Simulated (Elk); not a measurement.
The cell is the one relaxed in the Materials Project (mp-1018029), not relaxed further here; entries there can be hypothetical.

A run on CuPd: DFT, PBE, all-electron APW+lo, Dirac cores, scalar-relativistic bands (Elk 11.2.3 with local patches). The input:

```
tasks
  0
  110
  115

xctype
  20

rgkmax
  8.0

gmaxvr
  16.0

lmaxapw
  10

lmaxo
  7

lmaxi
  3

nrmtscf
  2.0

nempty
  8

epspot
  1e-06

epsengy
  1e-05

maxscl
  60

hmaxvr
  6.0

lradstp
  4

swidth
  0.003

mixtype
  0

beta0
  0.8

tforce
  .true.

sppath
  './'

avec
  5.63217218843 0.00000000000 0.00000000000
  0.00000000000 5.63217218843 0.00000000000
  0.00000000000 0.00000000000 5.63217218843

atoms
  2
  'Cu.in'
  1
  0.000000000000 0.000000000000 0.000000000000   0.000 0.000 0.000
  'Pd.in'
  1
  0.500000000000 0.500000000000 0.500000000000   0.000 0.000 0.000

ngridk
  11 11 11
```

Sphere radii set in the species files: Cu 2.15, Pd 2.33 bohr.

Total energy and RMS change of the potential by loop (first and last loops):

| loop | E (Ha) | RMS ΔV (Ha) |
| --- | --- | --- |
| 1 | -6687.105335 | – |
| 2 | -6755.794019 | 8.47e-01 |
| 3 | -6614.382698 | 1.52e+00 |
| 4 | -6821.096300 | 2.37e+00 |
| 5 | -6582.488263 | 3.92e+00 |
| 53 | -6917.003054 | 4.46e+00 |
| 54 | -6525.932588 | 6.05e+00 |
| 55 | -6782.894059 | 2.53e+00 |
| 56 | -6798.966817 | 1.37e+00 |
| 57 | -6529.512700 | 2.95e+00 |
| 58 | -6948.153859 | 4.31e+00 |
| 59 | -6429.390018 | 6.13e+00 |
| 60 | -6724.437735 | – |

Messages:

```
Warning(linengy): could not find 2 linearisation energies in s.c. loop 6
Warning(linengy): could not find 4 linearisation energies in s.c. loop 7
[...]
Warning(linengy): could not find 3 linearisation energies in s.c. loop 1
Warning(rhonorm): total charge density incorrect for s.c. loop 1
 Calculated :    7457.710273
 Required   :    75.00000000
```

Question: Can this result be used?

Answer: No. The loop stopped after 60 iterations without meeting its targets: with linear mixing, beta0 = 0.8 the potential runs away or oscillates, and any warnings on linearisation energies follow from that.

Time and hardware: the Elk run behind this (2 atoms in its input) lasted 2.1 min of wall time on one thread of Arm Neoverse N1. Launch command: `OMP_NUM_THREADS=1 elk`. The host was shared with other jobs.
